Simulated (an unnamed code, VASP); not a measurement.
## CsI: VASP beside the unnamed code

```
Cs I
1.0
     0.00000    3.90508    3.90508
     3.90508    0.00000    3.90508
     3.90508    3.90508    0.00000
Cs I
1 1
Direct
  0.00256 0.00256 0.99744
  0.50000 0.50000 0.50000
```

The cell comes from a database or a generator and needn't be the stable form of this composition.

Alike in both runs: task single point; functional PBE; k mesh 4 × 4 × 4; no spin polarisation.

|  | VASP | unnamed code |
| --- | --- | --- |
| version | VASP 6.6.1 | unnamed code |
| potentials or method | VASP PAW PBE potentials, release 64 (Cs_sv, I) | plane waves, PAW |
| plane-wave cutoff (eV) | 520 | 490 |
| occupations | gaussian, width 0.01 eV | fixed |
| valence electrons in the cell | 16 | 26 |

```csv
,VASP,unnamed code,unnamed code less VASP
gap on the k mesh at the Fermi level (eV),3.90,3.91,+0.010
```

The two sets of potentials don't hold the same shells in valence.

Caveats: spin-orbit coupling is left out, which moves the levels of the heavy elements. PBE gaps usually lie below the measured ones, often by a third to a half.
